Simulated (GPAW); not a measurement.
Set up this calculation in GPAW 26.7.0, as an ASE script.

```yaml
Task: relaxation of cell and atoms
Functional: PBE
Potentials_or_basis: GPAW PAW data sets (gpaw-data 1.2.1)
Cutoff: 800 eV
Basis: pw
k_mesh: 7 × 7 × 5
Occupations: fermi-dirac, width 0.05 eV
Spin: no spin polarisation
Maxiter: 150
Optimizer: BFGS
Fmax: 0.02 eV/Å
Max_steps: 60
Convergence: density=1e-05 forces=0.0001
```

AlN:

```xyz
4
Lattice="3.1130 0.0000 0.0000 -1.5565 2.6959 0.0000 0.0000 0.0000 4.9810" Properties=species:S:1:pos:R:3 pbc="T T T"
Al    1.5565    0.8986    2.4905
Al    0.0000    1.7973    0.0000
N     1.5565    0.8986    4.3833
N     0.0000    1.7973    1.8928
```

These files were run (other wordings do the same):

run.py

```python
from ase import Atoms
from ase.filters import FrechetCellFilter
from ase.io import write
from ase.optimize import BFGS
from gpaw import GPAW, PW

atoms = Atoms(['Al', 'Al', 'N', 'N'],
              cell=[[3.113, 0.0, 0.0],
                    [-1.5565, 2.695937082, 0.0],
                    [0.0, 0.0, 4.981]],
              scaled_positions=[[0.6666666667, 0.3333333333, 0.5],
                                [0.3333333333, 0.6666666667, 0.0],
                                [0.6666666667, 0.3333333333, 0.88],
                                [0.3333333333, 0.6666666667, 0.38]],
              pbc=True)

calc = GPAW(mode=PW(800),
            xc='PBE',
            kpts={'size': (7, 7, 5), 'gamma': True},
            occupations={'name': 'fermi-dirac', 'width': 0.05},
            nbands=18,
            convergence={'density': 1e-05, 'forces': 0.0001},
            maxiter=150,
            txt='gpaw.txt')
atoms.calc = calc
opt = BFGS(FrechetCellFilter(atoms), trajectory='relax.traj', logfile='-')
done = opt.run(fmax=0.02, steps=60)
calc.write('gs.gpw')
write('result.traj', atoms)
print('Converged:', done)
print('Cell:', atoms.cell.cellpar().round(4))
print('Volume:', round(atoms.get_volume(), 4))
print(atoms.get_scaled_positions().round(5))
```

Potentials or basis: GPAW PAW data sets (gpaw-data 1.2.1), pw.

Run with:

```console
$ OMP_NUM_THREADS=1 python run.py
```

It gave:

```yaml
Relaxed_volume: 10.69 Å³/atom
Relaxed_cell: a = 3.135 Å, b = 3.135 Å, c = 5.022 Å, α = 90.00°, β = 90.00°, γ = 120.00°
Space_group_after_relaxing_to_0.05_Å: P6_3mc (No. 186)
Energy_gained_by_relaxing: 4.6 meV/atom
Ionic_steps: 6
Pressure_after_relaxing: 0.0 GPa
Largest_force_after_relaxing: 0.005 eV/Å
Band_gap_on_the_k_mesh: 4.01 eV, direct
```

Caveat: the real-space grid changes only in steps as the cell moves.

It took 98 s on 1 thread of Arm Neoverse V2, on a shared host, peak memory 0.22 GiB.
